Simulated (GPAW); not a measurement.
Runs of GPAW 26.7.0 on RbAu. Symmetry: Pm-3m, No. 221, cubic system. The conventional cell has a = 4.098 Å, b = 4.098 Å, c = 4.098 Å, α = 90.00°, β = 90.00°, γ = 90.00°. Au (site symmetry m-3m) has 8 Rb at 3.55 Å as nearest neighbours. Around Rb (site symmetry m-3m) lie 8 Au at 3.55 Å. 

```csv
level,gap on the mesh (eV),pressure (GPa),relaxed volume (Å³/atom)
PBEsol+D3(BJ)+ATM,0.95,0.0,29.88
PBEsol+D4,(b),0.0,(c)
PBEsol+D3(BJ),0.94,0.0,29.60
PBEsol,(a),0.1,32.55
PBEsol+D3,0.95,0.0,30.06
```

Alike in all rows: task relaxation of cell and atoms; potentials or basis PAW data sets generated in the run's folder for this functional, pw; no spin polarisation; cell relaxed; k mesh 7 × 7 × 7; cutoff (eV) 600; smearing fermi-dirac 0.05 eV.

Q: Estimate the missing entries.

A: (a) 0.98; (b) 0.96; (c) 31.49.

Caveats: with these Cu and Au data sets, volumes or pressures lay over 1.5 % or 2 GPa off other programs in two to four cells of ten; the real-space grid changes only in steps as the cell moves; spin-orbit coupling is left out, which moves the levels of the heavy elements; an odd mesh through Γ misses points on the zone boundary, where band edges often lie.

A k mesh can miss the band edges, and the runs leave out spin-orbit coupling on Au, Rb.

Cost: 5 timed runs behind this (inputs of 2 atoms) needed 46 to 78 s of wall time each (median 76 s), on one thread of Arm Neoverse V1. For example: PBEsol cell relaxation, 46 s; PBEsol+D4 cell relaxation, 62 s; PBEsol+D3 cell relaxation, 76 s; PBEsol+D3(BJ) cell relaxation, 77 s. The times give a sense of scale, and aren't a controlled comparison. The hosts were shared with other jobs, which can slow a run.
